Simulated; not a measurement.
Cu3Pt:

```
CELL_PARAMETERS angstrom
3.71000 0.00000 0.00000
0.00000 3.71000 0.00000
0.00000 0.00000 3.71000
ATOMIC_POSITIONS crystal
Pt 0.00000 0.00000 0.00000
Cu 0.50000 0.50000 0.00000
Cu 0.50000 0.00000 0.50000
Cu 0.00000 0.50000 0.50000
```

Program: an electronic-structure code. Alike in all runs: task band structure; potentials or basis all-electron LAPW, scalar-relativistic; no spin polarisation; cell as given; k mesh 7 × 7 × 7; cutoff (eV) 271; smearing fermi-dirac 0.05 eV; basis error allowed 0.002 eV/atom.

Task: Order these runs on this cell by their pressure, lowest first.
A. level PBEsol
B. level LDA
C. level r2SCAN

Result: B (-12.0 GPa), A (-6.1 GPa), C (-3.6 GPa).

Cost: 3 timed runs behind this (inputs of 4 atoms) needed 19 to 22 s of wall time each, on 2 threads of Arm Neoverse V2. The hosts were shared, so the times are rough. The program was a development build.
